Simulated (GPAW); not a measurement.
A run of GPAW 26.7.0 is set up as follows.

The input run.py:

```python
from ase import Atoms
from ase.filters import FrechetCellFilter
from ase.io import write
from ase.optimize import BFGS
from ase.units import GPa
from gpaw import GPAW, PW, setup_paths

setup_paths.insert(0, '.')

atoms = Atoms(['Pd', 'Pd'],
              cell=[[2.7836650458, 0.0, 0.0],
                    [-1.3918325229, 2.4107246453, 0.0],
                    [0.0, 0.0, 4.628893]],
              scaled_positions=[[0.3333333333, 0.6666666667, 0.25],
                                [0.6666666667, 0.3333333333, 0.75]],
              pbc=True)

calc = GPAW(mode=PW(600),
            xc='PBEsol',
            kpts={'size': (8, 8, 4), 'gamma': True},
            occupations={'name': 'fermi-dirac', 'width': 0.05},
            nbands=29,
            convergence={'density': 1e-05, 'forces': 0.0001},
            maxiter=150,
            txt='gpaw.txt')
atoms.calc = calc
opt = BFGS(FrechetCellFilter(atoms, scalar_pressure=20 * GPa), trajectory='relax.traj', logfile='-')
done = opt.run(fmax=0.02, steps=60)
calc.write('gs.gpw')
write('result.traj', atoms)
print('Converged:', done)
print('Cell:', atoms.cell.cellpar().round(4))
print('Volume:', round(atoms.get_volume(), 4))
print(atoms.get_scaled_positions().round(5))
```

Potentials or basis: PAW data sets generated in the run's folder for this functional, pw.

Run with:

```console
$ gpaw-setup -f PBEsol Pd
$ OMP_NUM_THREADS=1 python run.py
```

(1) Estimate the relaxed volume.

(2) Predict the band gap on the k mesh.

(3) What does it give for the space group after relaxing (to 0.05 Å)?

## Answers

(1) 13.54 Å³/atom.

(2) none (metal or under the smearing width).

(3) P6_3/mmc (No. 194).

Caveat: the real-space grid changes only in steps as the cell moves.

Run time: the PBEsol cell relaxation behind this (2 atoms in its input) took 90 s of wall time on one thread of Intel Xeon Platinum 8375C (Ice Lake). The host was shared with other jobs.
